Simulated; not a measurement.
# Polymorphs of ZrP₂

These are results of DFT PBE, scalar-relativistic, plane waves, PAW, not measurements. All cells share a 420 eV cutoff and Γ-centred k meshes spaced at most 0.3 Å⁻¹ (0.19 for metals, 2π included).

These are static lattice energies at zero pressure. Larger cells and other orderings weren't all tried, so the list isn't exhaustive. The k mesh leaves about 4 meV/atom of noise in metals. Weakly bound directions are ill-defined at this level, which has no dispersion term (ZrP2 I4_1/amd). No run is spin-polarised.

| # | started from | space group | atoms | V (Å³/atom) | ΔE (meV/atom) | gap on mesh (eV) |
| --- | --- | --- | --- | --- | --- | --- |
| 1 | database cell | Pnma (No. 62) | 12 | 16.8 | 0 | 0.00 |
| 2 | sites of a reported ZnCl2 cell, changed | I4/mmm (No. 139) | 3 | 17.2 | 258 | 0.00 |
| 3 | ThSi2 type, changed | I4_1/amd (No. 141) | 6 | 20.7 | 390 | 0.00 |
| 4 | marcasite type | Pnnm (No. 58) | 6 | 21.2 | 457 | 0.00 |
| 5 | fluorite type | Fm-3m (No. 225) | 3 | 20.3 | 660 | 0.00 |
| 6 | beta-cristobalite type | Fd-3m (No. 227) | 6 | 62.4 | 1447 | 0.00 |

The lowest structure: Space group Pnma (No. 62), orthorhombic, a = 6.499 Å, b = 3.523 Å, c = 8.804 Å. Around Zr lie 9 P at 2.71–2.82 Å; around P on Wyckoff site c (4 atoms of the primitive cell) lie 5 Zr at 2.72–2.82 Å and 2 P at 2.75 Å; around P on Wyckoff site c (4 atoms of the primitive cell) lie 2 P at 2.38 Å, 4 Zr at 2.71–2.75 Å and 2 P at 2.75 Å. Its energy against the elements is -1.02 eV/atom. Formation energies are uncorrected and refer to the lowest elemental structures computed at the same level.

```
Zr P
1.0
     6.49943    0.00000    0.00000
     0.00000    3.52279    0.00000
     0.00000    0.00000    8.80363
Zr P
4 8
Direct
  0.27913 0.25000 0.16296
  0.22087 0.75000 0.66296
  0.77913 0.25000 0.33704
  0.72087 0.75000 0.83704
  0.90334 0.25000 0.64392
  0.59666 0.75000 0.14392
  0.40335 0.25000 0.85608
  0.09666 0.75000 0.35607
  0.88955 0.25000 0.03965
  0.61045 0.75000 0.53965
  0.38955 0.25000 0.46035
  0.11045 0.75000 0.96035
```

The second: Space group I4/mmm (No. 139), tetragonal, a = 3.536 Å, c = 8.238 Å. Zr is coordinated by 8 P at 2.71 Å; P is coordinated by 4 P at 2.50 Å and 4 Zr at 2.71 Å.

Time and hardware: 10 of the runs behind this (inputs of 2 to 12 atoms) took 5.6 s to 8.5 min of wall time each (median 84 s), on one thread of various Arm Neoverse and Intel Xeon processors (where recorded). Launch command of the longest: `dft run input.yaml --threads 1 --pin off --max-ram 2560MiB --backend cpu --events-out ev --progress --plain --runs-dir out`. Some hosts were shared, and the program was a development build.
